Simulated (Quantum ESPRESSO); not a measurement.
**SiO2: dielectric tensor and Born charges under several settings**

```
Si O
1.0
     4.23317    0.00000    0.00000
     0.00000    4.23317    0.00000
     0.00000    0.00000    2.69349
Si O
2 4
Direct
  0.00000 0.00000 0.00000
  0.50000 0.50000 0.50000
  0.80684 0.19316 0.50000
  0.30684 0.30684 0.00000
  0.19316 0.80684 0.50000
  0.69316 0.69316 0.00000
```

The cell comes from a database or a generator and needn't be the stable form of this composition.

All runs used Quantum ESPRESSO 7.5; potentials GBRV 1.5 PBE; given cell; no spin polarisation; cutoff 612 eV; occupations smeared at first, fixed for the response.

```csv
level,k mesh (s: shifted),ε∞ (diagonal),Born charge of atom 1 (e),sum of the Born charges (e)
PBE,2 × 2 × 4,?,?,?
PBE,4 × 4 × 4,"3.42, 3.42, 3.69",3.94,-0.09
PBE,4 × 4 × 6,"3.42, 3.42, 3.60",3.94,-0.01
PBE,6 × 6 × 8,"3.42, 3.42, 3.60",3.94,-0.01
PBE,6 × 6 × 10,"3.42, 3.42, 3.60",3.94,-0.01
```

**Question.** What stands in the row left open?

**Answer.** ε∞ 3.47, 3.47, 3.70; Born charge of atom 1 3.93 e; sum of the Born charges -0.16 e.

Caveats: some runs use coarse meshes; on a mesh that holds Γ this program's dielectric tensor can be off by some percent beyond the error of the mesh.

For the row left open. Caveat: the k mesh is coarse (spacing up to 0.74 Å⁻¹), so the values aren't converged; the mesh is thin for the dielectric tensor, Born charges and intensities, which usually come out too large; on a mesh that holds Γ this program's dielectric tensor can be off by some percent beyond the error of the mesh; the Born charges break their sum rule by 0.16 e, a sign of too thin a mesh.

Cost: 5 timed runs behind this (inputs of 6 atoms) took 3.6 to 18 min of wall time each (median 7.9 min), on one thread of Intel Xeon at 2.5 GHz (Skylake/Cascade Lake). The hosts were shared with other jobs, which can slow a run.
